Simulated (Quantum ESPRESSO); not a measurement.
**Ge2Mo under changes of volume**

One of the cells (15.041 Å³/atom); the others are scaled copies at fixed shape and fractional positions:

```
Mo Ge
1.0
    -1.66010    1.66010    4.09319
     1.66010   -1.66010    4.09319
     1.66010    1.66010   -4.09319
Mo Ge
1 2
Direct
  0.00000 0.00000 0.00000
  0.33833 0.33833 0.00000
  0.66167 0.66167 0.00000
```

The cell comes from a database or a generator and needn't be the stable form of this composition.

```yaml
Program: Quantum ESPRESSO 7.5
Functional: PBEsol
Potentials_or_basis: GBRV 1.5 PBEsol
Cutoff: 612 eV
Density_cutoff: 4898 eV
k_mesh: 11 × 11 × 11
Occupations: fermi-dirac, width 0.05 eV
Spin: no spin polarisation
```

```csv
volume (Å³/atom),energy over the lowest point (meV/atom),pressure (GPa),largest force (eV/Å)
14.138,19.96,9.5,0.258
14.439,5.93,4.9,0.187
14.740,0.00,0.9,0.121
15.041,1.31,-2.7,0.060
15.341,?,?,?
15.642,22.49,-8.8,0.051
15.943,41.03,-11.4,0.101
```

What does the run at 15.341 Å³/atom give?

Energy over the lowest point 9.03 meV/atom; pressure -6.0 GPa; largest force 0.002 eV/Å.

Worked out: A Birch-Murnaghan fit of order 3 (a polynomial in V^(-2/3)) to the other rows has its minimum at 14.83 Å³/atom with B0 = V·E''(V) = 183 GPa and B' = 4.7 at fixed shape and positions, which overstates the stiffness. It gives 9.03 meV/atom at 15.341 Å³/atom, against the run's 9.03, and -dE/dV = -5.7 GPa, against -6.0.

Energies are extrapolated to zero smearing.

Timing: 7 timed runs behind this (PBEsol single point; inputs of 3 atoms) needed 71 to 75 s of wall time each (median 72 s), on 2 MPI ranks of Arm Neoverse V2. Launch command: `OMP_NUM_THREADS=1 mpirun -n 2 pw.x -nk 2 -in pw.in > pw.out`. The hosts were shared with other jobs.
